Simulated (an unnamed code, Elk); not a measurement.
## BeSe (F-43m): several responses side by side

Conventional cell: a = 5.128 Å, b = 5.128 Å, c = 5.128 Å, α = 90.00°, β = 90.00°, γ = 90.00°. Be (atom 1) has 4 Se at 2.22 Å as nearest neighbours. Around Se (atom 2) lie 4 Be at 2.22 Å.

The unnamed code runs use the cell relaxed by PAW under their functional, Elk runs the cell as listed.

Question: What are its gap and electron mass? (PBEsol, all-electron LAPW in the unnamed code, scalar-relativistic; a = 5.128 Å; k mesh 8×8×8, fixed occupations, basis error target 1 meV/atom)

Answer: Kohn-Sham band edges (the gap between refined extrema, the direct gap on the fine mesh): gap = 2.46 eV, least direct gap = 4.29 eV, electron conductivity mass = 0.338 mₑ, ε∞ without local fields (PAW) = 6.62.

Question: How far does TB-mBJ open the gap? (TB-mBJ, all-electron APW+lo in Elk 11.2.3 with local patches, scalar-relativistic; a = 5.070 Å; k mesh 16×16×16, Fermi-Dirac smearing of 0.027 eV, RKmax 7.5; semilocal: PBEsol on 16×16×16)

Answer: Kohn-Sham gaps on a k mesh: semilocal gap = 2.39 eV, TB-mBJ gap = 3.44 eV, c = 1.22.

Question: How stiff is it? (PBEsol, all-electron LAPW in the unnamed code, scalar-relativistic; a = 5.128 Å; k mesh 8×8×8, strains of ±0.008, fixed occupations, basis error target 0.5 meV/atom)

Answer: Elastic moduli (Hill averages, relaxed ions; θ_D from sound speeds over directions): B = 79.6 GPa, G = 54.1 GPa, C11 = 131 GPa, C44 = 67.3 GPa, ν = 0.223, θ_D = 451 K.

Caveats: no spin-orbit coupling on heavy atoms (band edges, TB-mBJ); semilocal gaps are low, and light masses and ε∞ follow the gap (band edges); the listed cell is idealised, measured hot or off later refinements (TB-mBJ); TB-mBJ has no energy functional, levels alone carry meaning (TB-mBJ); constants at zero field, no piezoelectric stiffening (moduli).

Run times (inputs of 2 atoms): wall time, on one thread of Arm Neoverse V1 or Arm Neoverse V2. For example: PBEsol band structure in the unnamed code (2 runs), 46 to 68 s each; PBEsol elastic-constant run in the unnamed code, 2.9 min. The times give a sense of scale. The hosts were shared, and the unnamed code was a development build.
